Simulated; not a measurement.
Na2TiF6 — field gradients at the nuclei

The cell is a Materials Project structure (computed, not necessarily an observed phase), atoms as given.

```
CELL_PARAMETERS angstrom
9.42691 0.00000 0.00000
-4.71345 8.16394 0.00000
0.00000 0.00000 4.54789
ATOMIC_POSITIONS crystal
Na 0.34229 0.34229 0.00000
Na 0.00000 0.65771 0.00000
Na 0.65771 0.00000 0.00000
Na 0.65771 0.65771 0.00000
Na 0.00000 0.34229 0.00000
Na 0.34229 0.00000 0.00000
Ti 0.66667 0.33333 0.49700
Ti 0.33333 0.66667 0.50300
Ti 0.00000 0.00000 0.00000
F 0.57160 0.42840 0.73246
F 0.57160 0.14320 0.73246
F 0.85680 0.42840 0.73246
F 0.14320 0.57160 0.26754
F 0.42840 0.85680 0.26754
F 0.42840 0.57160 0.26754
F 0.76142 0.23858 0.26280
F 0.76142 0.52285 0.26280
F 0.47715 0.23858 0.26280
F 0.09708 0.90292 0.22146
F 0.09708 0.19416 0.22146
F 0.80584 0.90292 0.22146
F 0.19416 0.09708 0.77854
F 0.90292 0.80584 0.77854
F 0.90292 0.09708 0.77854
F 0.23858 0.76142 0.73720
F 0.23858 0.47715 0.73720
F 0.52285 0.76142 0.73720
```

Sites (sets of like atoms) are named by element and the number of their first atom in this list.

Level of theory: DFT, r2SCAN, plane waves and PAW, scalar-relativistic, 500 eV cutoff, Γ-centred 3×3×5 k-points, Fermi–Dirac smearing 0.02 eV.

Conventions: |V_zz| ≥ |V_yy| ≥ |V_xx|, η = (V_xx − V_yy)/V_zz, C_Q = eQV_zz/h. ν_Q = 3|C_Q|/[2I(2I − 1)].

Na-23: I = 3/2, Q = 104.0 mb; ⁴⁷Ti: I = 5/2, Q = 302.0 mb. Nuclear quadrupole moments: year-2017 set (Pyykkö).

Question: What field gradients does the calculation give at each kind of site?

Answer: 

| site | atoms (order as listed) | first shell | C_Q (MHz) | η | ν_Q (MHz) |
| --- | --- | --- | --- | --- | --- |
| Na | 1, 2, 3, 4, 5, 6 | 6 F at 2.25–2.29 Å | 0.782 | 0.92 | 0.391 |
| Ti7 | 7, 8 | 6 F at 1.88–1.89 Å | 3.94 | 0.00 | 0.591 |
| Ti9 | 9 | 6 F at 1.88 Å | 21.6 | 0.00 | 3.24 |

An axis of threefold or higher order runs through Ti7 and Ti9, so V_zz lies along it and η is zero.

F has no stable isotope with a ground-state quadrupole moment in the table, so these sites are left out.

Cost: the run behind this (27 atoms in its input) took 48 s of wall time on one thread of AMD EPYC 9R45 (Zen 5). The command was `dft run input.yaml --threads 1 --pin off --max-ram 2560MiB --backend cpu --events-out ev --progress --plain --runs-dir out`. The host was shared, so the time is rough. The program was a development build.
